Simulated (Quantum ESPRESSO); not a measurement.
Runs of Quantum ESPRESSO 7.5 on InRh. It takes space group Pm-3m (No. 221, cubic). The conventional cell has a = 3.196 Å, b = 3.196 Å, c = 3.196 Å, α = 90.00°, β = 90.00°, γ = 90.00°. Around In (site symmetry m-3m) lie 8 Rh at 2.77 Å. Rh (site symmetry m-3m) has 8 In at 2.77 Å as nearest neighbours. 

```csv
task,level,potentials or basis,spin,k mesh,cutoff (eV),symmetry,SCF threshold,form of the LDA correlation,gap on the mesh (eV),pressure (GPa),V0 of scaled cells (Å³/atom),B0 (GPa)
equation of state,r2SCAN,SG15 PBE 1.2,off,6 × 6 × 6,952,off,1e-08 Ry,-,-,-,16.19,172
equation of state,PBEsol,GBRV 1.5 PBEsol,off,8 × 8 × 8,762,-,4e-10 Ry,-,-,-,(b),175
equation of state,LDA,GBRV 1.5 LDA,off,8 × 8 × 8,762,-,4e-10 Ry,PZ81,-,-,15.75,191
single point,PBEsol,GBRV 1.5 PBEsol,off,8 × 8 × 8,762,-,4e-10 Ry,-,none,-1.8,-,-
band structure,PBEsol,PseudoDojo 0.4.1 SR PBEsol standard,off,8 × 8 × 8,1197,-,4e-10 Ry,-,none,(c),-,-
band structure,PBEsol,GBRV 1.5 PBEsol,off,8 × 8 × 8,762,-,4e-10 Ry,-,none,-1.8,-,-
band structure,PBEsol,PseudoDojo 0.4 FR PBEsol standard,"SOC, no magnetisation",8 × 8 × 8,1197,-,4e-10 Ry,-,none,(a),-,-
```

Alike in all rows: cell as given; smearing fermi-dirac 0.05 eV.

Problem. Fill in the values left out.

Solution. (a) -0.4; (b) 16.17; (c) -0.6.

Caveats: spin-orbit coupling is left out, which moves the levels of the heavy elements (some runs); the potentials were made for another functional, which shifts forces and pressure (some runs); some levels on the path didn't converge (some runs).

A k mesh can miss the band edges, and rows without SOC leave out spin-orbit coupling on In, Rh.

A gap of «none» marks a metal or a gap under the smearing width.

The runs don't all hold the same shells in valence.

Wall times with 2 atoms in the input: PBEsol single point, 25 s; PBEsol band structure (2 runs), 48 to 49 s each; LDA equation of state, 2.7 min; PBEsol equation of state, 2.8 min; PBEsol band structure with spin-orbit coupling, 3.9 min; r2SCAN equation of state, 29 min. They ran on 2 MPI ranks of Arm Neoverse N1 or Arm Neoverse V2. Launch command of the longest: `OMP_NUM_THREADS=1 mpirun -n 2 pw.x -nk 2 -in pw.in > pw.out`. Each time covers all that its run computed. The hosts were shared with other jobs, which can slow a run.
